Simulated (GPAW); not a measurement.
# TiAl3 (Pm-3m) in GPAW: further runs

One crystal, TiAl3, is run at these levels: PBEsol; tasks: relaxation of cell and atoms.

Program: GPAW 26.7.0. These are calculated values, not measurements. Logs are shortened: lines on timing, memory, paths and dates and some standing lists are left out, and cuts for length are marked. The log counts tension as positive stress, the text compression.

## 1. Starting point

It takes space group Pm-3m (No. 221, cubic). The conventional cell has a = 3.956 Å, b = 3.956 Å, c = 3.956 Å, α = 90.00°, β = 90.00°, γ = 90.00°. Ti (site symmetry m-3m) has 12 Al at 2.80 Å as nearest neighbours. Al (site symmetry 4/mmm) has 4 Ti at 2.80 Å and 8 Al at 2.80 Å as nearest neighbours.

The cell comes from a database or a generator and needn't be the stable form of this composition.

## 2. Relaxation of cell and atoms, PBEsol, target pressure 20 GPa, at which the enthalpy is minimised

File run.py:

```python
from ase import Atoms
from ase.filters import FrechetCellFilter
from ase.io import write
from ase.optimize import BFGS
from ase.units import GPa
from gpaw import GPAW, PW, setup_paths

setup_paths.insert(0, '.')

atoms = Atoms(['Ti', 'Al', 'Al', 'Al'],
              cell=[[3.95567125, 0.0, 0.0],
                    [0.0, 3.95567125, 0.0],
                    [0.0, 0.0, 3.95567125]],
              scaled_positions=[[0.0, 0.0, 0.0],
                                [0.0, 0.5, 0.5],
                                [0.5, 0.0, 0.5],
                                [0.5, 0.5, 0.0]],
              pbc=True)

calc = GPAW(mode=PW(600),
            xc='PBEsol',
            kpts={'size': (7, 7, 7), 'gamma': True},
            occupations={'name': 'fermi-dirac', 'width': 0.05},
            nbands=23,
            convergence={'density': 1e-05, 'forces': 0.0001},
            maxiter=150,
            txt='gpaw.txt')
atoms.calc = calc
opt = BFGS(FrechetCellFilter(atoms, scalar_pressure=20 * GPa), trajectory='relax.traj', logfile='-')
done = opt.run(fmax=0.02, steps=60)
calc.write('gs.gpw')
write('result.traj', atoms)
print('Converged:', done)
print('Cell:', atoms.cell.cellpar().round(4))
print('Volume:', round(atoms.get_volume(), 4))
print(atoms.get_scaled_positions().round(5))
```

Potentials or basis: PAW data sets generated in the run's folder for this functional, pw.

Started as:

```bash
> gpaw-setup -f PBEsol Al Ti
> OMP_NUM_THREADS=1 python run.py
```

gpaw.txt:

```text
__  _  _
 | _ |_)|_||  |
 |__||  | ||/\| - 26.7.0

Input parameters:
  mode=PW(ecut=600.0),
  convergence={'density': 1e-05, 'forces': 0.0001},
  kpts=MonkhorstPack(size=(7, 7, 7), gamma=True),
  maxiter=150,
  nbands=23,
  occupations=Occupations(name='fermi-dirac', width=0.05),
  xc=XC(name='PBEsol')

Diagonalizing LCAO Hamiltonian
Converting LCAO to pw mode
   .---------.
  /|         |
 * |         |
 | |         |
 |Al         |
 | .--Al-----.
 |/    Al   /
 Ti--------*

Atoms  # Å, Bohr magnetons
|   | symbol |        x |        y |        z |    initial magnetic moments |
|---|--------|----------|----------|----------|-----------------------------|
| 0 |     Ti | 0.000000 | 0.000000 | 0.000000 | ( 0.0000,  0.0000,  0.0000) |
| 1 |     Al | 0.000000 | 1.977836 | 1.977836 | ( 0.0000,  0.0000,  0.0000) |
| 2 |     Al | 1.977836 | 0.000000 | 1.977836 | ( 0.0000,  0.0000,  0.0000) |
| 3 |     Al | 1.977836 | 1.977836 | 0.000000 | ( 0.0000,  0.0000,  0.0000) |

Unit cell  # Å
| periodic |        x |        y |        z |  lengths |    angles |
|----------|----------|----------|----------|----------|-----------|
|      yes | 3.955671 | 0.000000 | 0.000000 | 3.955671 | 90.000000 |
|      yes | 0.000000 | 3.955671 | 0.000000 | 3.955671 | 90.000000 |
|      yes | 0.000000 | 0.000000 | 3.955671 | 3.955671 | 90.000000 |

Number of symmetries: 48
Symmetry operations  # r_c * U_cc + t_c -> r_c
|    | kind |            matrix            |
|----|------|------------------------------|
|  0 |  E   |  1, 0, 0,  0, 1, 0,  0, 0, 1 |
|  1 |  σ   |  1, 0, 0,  0, 1, 0,  0, 0,-1 |
|  2 |  σ   |  1, 0, 0,  0, 0, 1,  0, 1, 0 |
|  3 |  C4  |  1, 0, 0,  0, 0, 1,  0,-1, 0 |
|  4 |  C4  |  1, 0, 0,  0, 0,-1,  0, 1, 0 |
|  5 |  σ   |  1, 0, 0,  0, 0,-1,  0,-1, 0 |
|  6 |  σ   |  1, 0, 0,  0,-1, 0,  0, 0, 1 |
|  7 |  C2  |  1, 0, 0,  0,-1, 0,  0, 0,-1 |
|  8 |  σ   |  0, 1, 0,  1, 0, 0,  0, 0, 1 |
|  9 |  C2  |  0, 1, 0,  1, 0, 0,  0, 0,-1 |
| 10 |  C3  |  0, 1, 0,  0, 0, 1,  1, 0, 0 |
| 11 |  S6  |  0, 1, 0,  0, 0, 1, -1, 0, 0 |
| 12 |  S6  |  0, 1, 0,  0, 0,-1,  1, 0, 0 |
| 13 |  C3  |  0, 1, 0,  0, 0,-1, -1, 0, 0 |
[... 220 lines left out ...]
|         16 |        14.114 |     0.000 |
|         17 |        14.114 |     0.000 |
|        ... |               |           |
|         22 |        17.114 |     0.000 |

No gap
No difference between direct/indirect transitions

Stress tensor  # eV/Ang^3
|        x |        y |        z |
|----------|----------|----------|
| 0.002841 | 0.000000 | 0.000000 |
| 0.000000 | 0.002841 | 0.000000 |
| 0.000000 | 0.000000 | 0.002841 |

Forces  # eV/Ang
|       x |       y |       z |
|---------|---------|---------|
| 0.00000 | 0.00000 | 0.00000 |  # Ti   0
| 0.00000 | 0.00000 | 0.00000 |  # Al   1
| 0.00000 | 0.00000 | 0.00000 |  # Al   2
| 0.00000 | 0.00000 | 0.00000 |  # Al   3

Interpolating wave functions to new cell
   .---------.
  /|         |
 * |         |
 | |         |
 |Al         |
 | .--Al-----.
 |/    Al   /
 Ti--------*

Atoms  # Å, Bohr magnetons
|   | symbol |        x |        y |        z |    initial magnetic moments |
|---|--------|----------|----------|----------|-----------------------------|
| 0 |     Ti | 0.000000 | 0.000000 | 0.000000 | ( 0.0000,  0.0000,  0.0000) |
| 1 |     Al | 0.000000 | 1.963930 | 1.963930 | ( 0.0000,  0.0000,  0.0000) |
| 2 |     Al | 1.963930 | 0.000000 | 1.963930 | ( 0.0000,  0.0000,  0.0000) |
| 3 |     Al | 1.963930 | 1.963930 | 0.000000 | ( 0.0000,  0.0000,  0.0000) |

Unit cell  # Å
| periodic |        x |        y |        z |  lengths |    angles |
|----------|----------|----------|----------|----------|-----------|
|      yes | 3.927860 | 0.000000 | 0.000000 | 3.927860 | 90.000000 |
|      yes | 0.000000 | 3.927860 | 0.000000 | 3.927860 | 90.000000 |
|      yes | 0.000000 | 0.000000 | 3.927860 | 3.927860 | 90.000000 |

Number of symmetries: 48
Symmetry operations  # r_c * U_cc + t_c -> r_c
|    | kind |            matrix            |
|----|------|------------------------------|
|  0 |  E   |  1, 0, 0,  0, 1, 0,  0, 0, 1 |
|  1 |  σ   |  1, 0, 0,  0, 1, 0,  0, 0,-1 |
|  2 |  σ   |  1, 0, 0,  0, 0, 1,  0, 1, 0 |
|  3 |  C4  |  1, 0, 0,  0, 0, 1,  0,-1, 0 |
|  4 |  C4  |  1, 0, 0,  0, 0,-1,  0, 1, 0 |
|  5 |  σ   |  1, 0, 0,  0, 0,-1,  0,-1, 0 |
|  6 |  σ   |  1, 0, 0,  0,-1, 0,  0, 0, 1 |
|  7 |  C2  |  1, 0, 0,  0,-1, 0,  0, 0,-1 |
|  8 |  σ   |  0, 1, 0,  1, 0, 0,  0, 0, 1 |
|  9 |  C2  |  0, 1, 0,  1, 0, 0,  0, 0,-1 |
| 10 |  C3  |  0, 1, 0,  0, 0, 1,  1, 0, 0 |
| 11 |  S6  |  0, 1, 0,  0, 0, 1, -1, 0, 0 |
| 12 |  S6  |  0, 1, 0,  0, 0,-1,  1, 0, 0 |
| 13 |  C3  |  0, 1, 0,  0, 0,-1, -1, 0, 0 |
[... 227 lines left out ...]
Stress tensor  # eV/Ang^3
|         x |         y |         z |
|-----------|-----------|-----------|
| -0.012435 |  0.000000 |  0.000000 |
|  0.000000 | -0.012435 |  0.000000 |
|  0.000000 |  0.000000 | -0.012435 |

Forces  # eV/Ang
|        x |        y |       z |
|----------|----------|---------|
|  0.00000 | -0.00000 | 0.00000 |  # Ti   0
| -0.00000 |  0.00000 | 0.00000 |  # Al   1
|  0.00000 | -0.00000 | 0.00000 |  # Al   2
|  0.00000 |  0.00000 | 0.00000 |  # Al   3

Interpolating wave functions to new cell

        Al
            Al
             Al
       Ti

Atoms  # Å, Bohr magnetons
|   | symbol |         x |         y |         z |    initial magnetic moments |
|---|--------|-----------|-----------|-----------|-----------------------------|
| 0 |     Ti |  0.000000 |  0.000000 | -0.000000 | ( 0.0000,  0.0000,  0.0000) |
| 1 |     Al | -0.000000 |  1.879316 |  1.879316 | ( 0.0000,  0.0000,  0.0000) |
| 2 |     Al |  1.879316 | -0.000000 |  1.879316 | ( 0.0000,  0.0000,  0.0000) |
| 3 |     Al |  1.879316 |  1.879316 | -0.000000 | ( 0.0000,  0.0000,  0.0000) |

Unit cell  # Å
| periodic |         x |         y |         z |  lengths |    angles |
|----------|-----------|-----------|-----------|----------|-----------|
|      yes |  3.758633 |  0.000000 |  0.000000 | 3.758633 | 90.000000 |
|      yes | -0.000000 |  3.758633 | -0.000000 | 3.758633 | 90.000000 |
|      yes |  0.000000 | -0.000000 |  3.758633 | 3.758633 | 90.000000 |

Number of symmetries: 48
Symmetry operations  # r_c * U_cc + t_c -> r_c
|    | kind |            matrix            |
|----|------|------------------------------|
|  0 |  E   |  1, 0, 0,  0, 1, 0,  0, 0, 1 |
|  1 |  σ   |  1, 0, 0,  0, 1, 0,  0, 0,-1 |
|  2 |  σ   |  1, 0, 0,  0, 0, 1,  0, 1, 0 |
|  3 |  C4  |  1, 0, 0,  0, 0, 1,  0,-1, 0 |
|  4 |  C4  |  1, 0, 0,  0, 0,-1,  0, 1, 0 |
|  5 |  σ   |  1, 0, 0,  0, 0,-1,  0,-1, 0 |
|  6 |  σ   |  1, 0, 0,  0,-1, 0,  0, 0, 1 |
|  7 |  C2  |  1, 0, 0,  0,-1, 0,  0, 0,-1 |
|  8 |  σ   |  0, 1, 0,  1, 0, 0,  0, 0, 1 |
|  9 |  C2  |  0, 1, 0,  1, 0, 0,  0, 0,-1 |
| 10 |  C3  |  0, 1, 0,  0, 0, 1,  1, 0, 0 |
| 11 |  S6  |  0, 1, 0,  0, 0, 1, -1, 0, 0 |
| 12 |  S6  |  0, 1, 0,  0, 0,-1,  1, 0, 0 |
| 13 |  C3  |  0, 1, 0,  0, 0,-1, -1, 0, 0 |
[... 228 lines left out ...]
Stress tensor  # eV/Ang^3
|         x |         y |         z |
|-----------|-----------|-----------|
| -0.141371 | -0.000000 |  0.000000 |
| -0.000000 | -0.141371 |  0.000000 |
|  0.000000 |  0.000000 | -0.141371 |

Forces  # eV/Ang
|        x |       y |       z |
|----------|---------|---------|
|  0.00000 | 0.00000 | 0.00000 |  # Ti   0
| -0.00000 | 0.00000 | 0.00000 |  # Al   1
|  0.00000 | 0.00000 | 0.00000 |  # Al   2
|  0.00000 | 0.00000 | 0.00000 |  # Al   3

Interpolating wave functions to new cell

        Al
            Al
             Al
       Ti

Atoms  # Å, Bohr magnetons
|   | symbol |         x |        y |         z |    initial magnetic moments |
|---|--------|-----------|----------|-----------|-----------------------------|
| 0 |     Ti |  0.000000 | 0.000000 | -0.000000 | ( 0.0000,  0.0000,  0.0000) |
| 1 |     Al | -0.000000 | 1.888794 |  1.888794 | ( 0.0000,  0.0000,  0.0000) |
| 2 |     Al |  1.888794 | 0.000000 |  1.888794 | ( 0.0000,  0.0000,  0.0000) |
| 3 |     Al |  1.888794 | 1.888794 |  0.000000 | ( 0.0000,  0.0000,  0.0000) |

Unit cell  # Å
| periodic |         x |        y |         z |  lengths |    angles |
|----------|-----------|----------|-----------|----------|-----------|
|      yes |  3.777588 | 0.000000 | -0.000000 | 3.777588 | 90.000000 |
|      yes | -0.000000 | 3.777588 |  0.000000 | 3.777588 | 90.000000 |
|      yes |  0.000000 | 0.000000 |  3.777588 | 3.777588 | 90.000000 |

Number of symmetries: 48
Symmetry operations  # r_c * U_cc + t_c -> r_c
|    | kind |            matrix            |
|----|------|------------------------------|
|  0 |  E   |  1, 0, 0,  0, 1, 0,  0, 0, 1 |
|  1 |  σ   |  1, 0, 0,  0, 1, 0,  0, 0,-1 |
|  2 |  σ   |  1, 0, 0,  0, 0, 1,  0, 1, 0 |
|  3 |  C4  |  1, 0, 0,  0, 0, 1,  0,-1, 0 |
|  4 |  C4  |  1, 0, 0,  0, 0,-1,  0, 1, 0 |
|  5 |  σ   |  1, 0, 0,  0, 0,-1,  0,-1, 0 |
|  6 |  σ   |  1, 0, 0,  0,-1, 0,  0, 0, 1 |
|  7 |  C2  |  1, 0, 0,  0,-1, 0,  0, 0,-1 |
|  8 |  σ   |  0, 1, 0,  1, 0, 0,  0, 0, 1 |
|  9 |  C2  |  0, 1, 0,  1, 0, 0,  0, 0,-1 |
| 10 |  C3  |  0, 1, 0,  0, 0, 1,  1, 0, 0 |
| 11 |  S6  |  0, 1, 0,  0, 0, 1, -1, 0, 0 |
| 12 |  S6  |  0, 1, 0,  0, 0,-1,  1, 0, 0 |
| 13 |  C3  |  0, 1, 0,  0, 0,-1, -1, 0, 0 |
[... 227 lines left out ...]
Stress tensor  # eV/Ang^3
|         x |         y |         z |
|-----------|-----------|-----------|
| -0.123339 |  0.000000 | -0.000000 |
|  0.000000 | -0.123339 |  0.000000 |
| -0.000000 |  0.000000 | -0.123339 |

Forces  # eV/Ang
|        x |       y |        z |
|----------|---------|----------|
| -0.00000 | 0.00000 | -0.00000 |  # Ti   0
|  0.00000 | 0.00000 |  0.00000 |  # Al   1
|  0.00000 | 0.00000 | -0.00000 |  # Al   2
|  0.00000 | 0.00000 | -0.00000 |  # Al   3

Interpolating wave functions to new cell

        Al
            Al
             Al
       Ti

Atoms  # Å, Bohr magnetons
|   | symbol |         x |        y |         z |    initial magnetic moments |
|---|--------|-----------|----------|-----------|-----------------------------|
| 0 |     Ti | -0.000000 | 0.000000 | -0.000000 | ( 0.0000,  0.0000,  0.0000) |
| 1 |     Al | -0.000000 | 1.887998 |  1.887998 | ( 0.0000,  0.0000,  0.0000) |
| 2 |     Al |  1.887998 | 0.000000 |  1.887998 | ( 0.0000,  0.0000,  0.0000) |
| 3 |     Al |  1.887998 | 1.887998 | -0.000000 | ( 0.0000,  0.0000,  0.0000) |

Unit cell  # Å
| periodic |         x |         y |         z |  lengths |    angles |
|----------|-----------|-----------|-----------|----------|-----------|
|      yes |  3.775995 | -0.000000 |  0.000000 | 3.775995 | 90.000000 |
|      yes | -0.000000 |  3.775995 | -0.000000 | 3.775995 | 90.000000 |
|      yes |  0.000000 |  0.000000 |  3.775995 | 3.775995 | 90.000000 |

Number of symmetries: 48
Symmetry operations  # r_c * U_cc + t_c -> r_c
|    | kind |            matrix            |
|----|------|------------------------------|
|  0 |  E   |  1, 0, 0,  0, 1, 0,  0, 0, 1 |
|  1 |  σ   |  1, 0, 0,  0, 1, 0,  0, 0,-1 |
|  2 |  σ   |  1, 0, 0,  0, 0, 1,  0, 1, 0 |
|  3 |  C4  |  1, 0, 0,  0, 0, 1,  0,-1, 0 |
|  4 |  C4  |  1, 0, 0,  0, 0,-1,  0, 1, 0 |
|  5 |  σ   |  1, 0, 0,  0, 0,-1,  0,-1, 0 |
|  6 |  σ   |  1, 0, 0,  0,-1, 0,  0, 0, 1 |
|  7 |  C2  |  1, 0, 0,  0,-1, 0,  0, 0,-1 |
|  8 |  σ   |  0, 1, 0,  1, 0, 0,  0, 0, 1 |
|  9 |  C2  |  0, 1, 0,  1, 0, 0,  0, 0,-1 |
| 10 |  C3  |  0, 1, 0,  0, 0, 1,  1, 0, 0 |
| 11 |  S6  |  0, 1, 0,  0, 0, 1, -1, 0, 0 |
| 12 |  S6  |  0, 1, 0,  0, 0,-1,  1, 0, 0 |
| 13 |  C3  |  0, 1, 0,  0, 0,-1, -1, 0, 0 |
[... 225 lines left out ...]
Stress tensor  # eV/Ang^3
|         x |         y |         z |
|-----------|-----------|-----------|
| -0.124816 |  0.000000 |  0.000000 |
|  0.000000 | -0.124816 | -0.000000 |
|  0.000000 | -0.000000 | -0.124816 |

Forces  # eV/Ang
|        x |        y |        z |
|----------|----------|----------|
|  0.00000 |  0.00000 | -0.00000 |  # Ti   0
|  0.00000 | -0.00000 |  0.00000 |  # Al   1
| -0.00000 |  0.00000 |  0.00000 |  # Al   2
| -0.00000 |  0.00000 |  0.00000 |  # Al   3

# Writing to gs.gpw (mode='')
```

It took 68 s on 1 thread of Arm Neoverse V2, shared host; peak memory 0.2 GiB.

What came out:

* Free energy: -20.4934 eV
* Relaxed volume: 13.46 Å³/atom
* Relaxed cell: a = 3.776 Å, b = 3.776 Å, c = 3.776 Å, α = 90.00°, β = 90.00°, γ = 90.00°
* Space group after relaxing (to 0.05 Å): Pm-3m (No. 221)
* Energy change on relaxing (the enthalpy is what falls): +111.8 meV/atom
* Ionic steps: 5
* Pressure after relaxing: 20.0 GPa
* Band gap on the k mesh: none (metal or under the smearing width)

Step by step:
| step | energy change (eV) | largest force (eV/Å) | pressure (GPa) | volume (Å³) |
| --- | --- | --- | --- | --- |
| 1 | 0.0000 | 0.0000 | -0.46 | 61.90 |
| 2 | 0.0079 | 0.0000 | 1.99 | 60.60 |
| 3 | 0.5465 | 0.0000 | 22.65 | 53.10 |
| 4 | 0.4384 | 0.0000 | 19.76 | 53.91 |
| 5 | 0.4470 | 0.0000 | 20.00 | 53.84 |

Final structure:
```
CELL_PARAMETERS angstrom
3.77600 0.00000 0.00000
0.00000 3.77600 0.00000
0.00000 0.00000 3.77600
ATOMIC_POSITIONS crystal
Ti 0.00000 0.00000 0.00000
Al 0.00000 0.50000 0.50000
Al 0.50000 0.00000 0.50000
Al 0.50000 0.50000 0.00000
```

Levels at points of the mesh, in eV from the Fermi level:
| k point | band 6 | band 7 | band 8 | band 9 | band 10 | band 11 | band 12 | band 13 | band 14 | band 15 |
| --- | --- | --- | --- | --- | --- | --- | --- | --- | --- | --- |
| (0.00, 0.00, 0.00) | -3.53 | -3.53 | -2.35 | -2.35 | -2.35 | 0.05 | 0.05 | 0.05 | 0.51 | 5.14 |

Caveat: the real-space grid changes only in steps as the cell moves.

[end of part 1 of 2]
